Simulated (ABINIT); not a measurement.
The system is TaC.

```
CELL_PARAMETERS angstrom
0.00000 2.22300 2.22300
2.22300 0.00000 2.22300
2.22300 2.22300 0.00000
ATOMIC_POSITIONS crystal
Ta 0.00000 0.00000 0.00000
C 0.50000 0.50000 0.50000
```

Base run:

| Item | Value |
| --- | --- |
| Program | ABINIT 10.8.3 (patched build) |
| Functional | SOGGA |
| Potentials or basis | JTH PAW PBE v2.0 |
| Cutoff | 544 eV |
| k mesh | 10 × 10 × 10 |
| Occupations | fermi-dirac, width 0.05 eV |
| Spin | no spin polarisation |

Its results: band gap on the k mesh none (metal or under the smearing width); pressure -3.4 GPa.

Problem. The run is repeated on the same cell with these changes: functional from SOGGA to WC. What comes out?

Solution. Band gap on the k mesh none (metal or under the smearing width); pressure -0.1 GPa.

Caveats: the PAW data sets were made with another functional, which shifts forces and pressure a little; spin-orbit coupling is left out, which moves the levels of the heavy elements.

Wall-clock times with 2 atoms in the input: WC band structure, 34 s; SOGGA band structure, 50 s. They ran on one thread of Arm Neoverse V1. Launch command: `abinit run.abi > log 2>&1`. This isn't a like-for-like benchmark. The hosts were shared, so the times are rough.
